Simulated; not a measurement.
## Deforming LaMg

```xyz
2
Lattice="3.9650 0.0000 0.0000 0.0000 3.9650 0.0000 0.0000 0.0000 3.9650" Properties=species:S:1:pos:R:3 pbc="T T T"
La    1.9825    1.9825    1.9825
Mg    0.0000    0.0000    0.0000
```

Atoms are numbered in the order listed.

The cell comes from COD entry 9008820, which wasn't checked; take it as a given geometry.

No spin–orbit coupling, which matters for the heavy atoms here.

All numbers below come from an electronic-structure code, DFT, LDA, all-electron LAPW, scalar-relativistic.

The runs use a Γ-centred 10×10×10 k mesh, Fermi–Dirac smearing of 0.08 eV, basis error target 0.25 meV/atom, no spin polarisation.

The unchanged cell is at -2.71 GPa.

In a metal, stresses and small energies carry noise from the k mesh.

x, y and z are the Cartesian axes of the cell as listed; fractional coordinates follow a strain, and an engineering shear is twice the off-diagonal strain component.

Task: One change gave: energy change under 1 meV/atom; stress change (xx, yy, zz, yz, xz, xy) 0.01, 0.01, 0.01, -0.33, -0.33, -0.33 GPa, compression positive. Which change was it?
A. equal xy, yz and zx engineering shear strains of +1 %
B. equal xy, yz and zx engineering shear strains of +2 %
C. equal xy, yz and zx engineering shear strains of -1 %
D. equal xy, yz and zx engineering shear strains of -2 %

Result: A. For equal xy, yz and zx engineering shear strains of -2 %: energy change +4 meV/atom; stress change (xx, yy, zz, yz, xz, xy) 0.04, 0.04, 0.04, 0.71, 0.71, 0.71 GPa, compression positive. For equal xy, yz and zx engineering shear strains of -1 %: energy change under 1 meV/atom; stress change (xx, yy, zz, yz, xz, xy) 0.01, 0.01, 0.01, 0.35, 0.35, 0.35 GPa, compression positive. For equal xy, yz and zx engineering shear strains of +2 %: energy change +4 meV/atom; stress change (xx, yy, zz, yz, xz, xy) 0.04, 0.04, 0.04, -0.65, -0.65, -0.65 GPa, compression positive.

Timing: 5 timed runs behind this (inputs of 2 atoms) took 17 to 27 s of wall time each (median 25 s), on one thread of Arm Neoverse V2. Launch command: `dft run input.yaml --threads 1 --pin off --max-ram 3072MiB --backend cpu --events-out ev --progress --plain --runs-dir out`. The hosts were shared with other jobs. The program was a development build.
